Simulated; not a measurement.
Runs of the program on TiP. Symmetry: P6_3/mmc, No. 194, hexagonal system. Conventional cell: a = 4.234 Å, b = 4.234 Å, c = 4.871 Å, α = 90.00°, β = 90.00°, γ = 120.00°. Ti (site symmetry -6m2) has 5 P at 2.44 Å as nearest neighbours. Around P (site symmetry -6m2) lie 5 Ti at 2.44 Å. The cell comes from a database or a generator and needn't be the stable form of this composition.

```tsv
task	level	U	k mesh	cutoff (eV)	points for each segment of the path	hubbard projectors	double counting	mesh quality	gap on the mesh (eV)	pressure (GPa)
band structure	r2SCAN	-	4 × 4 × 3	500	14	-	-	coarse	none	-0.9
projected density of states	PBEsol+U	Ti d U = 6 eV	7 × 7 × 6	420	-	ortho-atomic (the default)	fll (the default)	not flagged	none	4.0
single point	PBE0	-	4 × 4 × 3	420	-	-	-	coarse	none	-3.3
projected density of states	PBEsol+U	Ti d U = 1 eV	7 × 7 × 6	420	-	ortho-atomic (the default)	fll (the default)	not flagged	none	-2.7
projected density of states	PBEsol+U	Ti d U = 2 eV	7 × 7 × 6	420	-	ortho-atomic (the default)	fll (the default)	not flagged	none	-1.7
band structure	PBEsol	-	4 × 4 × 3	420	14	-	-	coarse	none	(a)
band structure	HSE06	-	4 × 4 × 3	420	4	-	-	coarse	none	-2.9
single point	r2SCAN0	-	4 × 4 × 3	500	-	-	-	coarse	none	(b)
```

Alike in all rows: potentials or basis built-in PAW; no spin polarisation; cell as given; smearing fermi-dirac 0.05 eV.

Problem. Estimate the missing entries.

Solution. (a) -3.8; (b) -3.7.

Caveats: some runs use coarse meshes; the PAW data sets come from PBE, with cores solved anew for the run's functional, which leaves a small shift of forces and pressure; U without spin polarisation on a metal has little footing (some runs); the U is typed as a test and isn't derived for this compound (some runs); the thresholds are loose for stress (some runs).

A gap of «none» marks a metal or a gap under the smearing width.

Run times: 8 timed runs behind this (inputs of 4 atoms) took 6.4 s to 6 min of wall time each (median 15 s), on 2 threads of Intel Xeon at 2.5 GHz (Skylake/Cascade Lake). Of these: PBEsol band structure, 6.4 s; r2SCAN band structure, 12 s; PBE0 single point, 51 s; r2SCAN0 single point, 65 s; HSE06 band structure, 6 min. Launch command: `dft run input.yaml --threads 2 --pin off --max-ram 5632MiB --backend cpu --events-out ev --progress --plain --runs-dir out`. The times give a sense of scale, and aren't a controlled comparison. The hosts were shared with other jobs. The program was a development build.
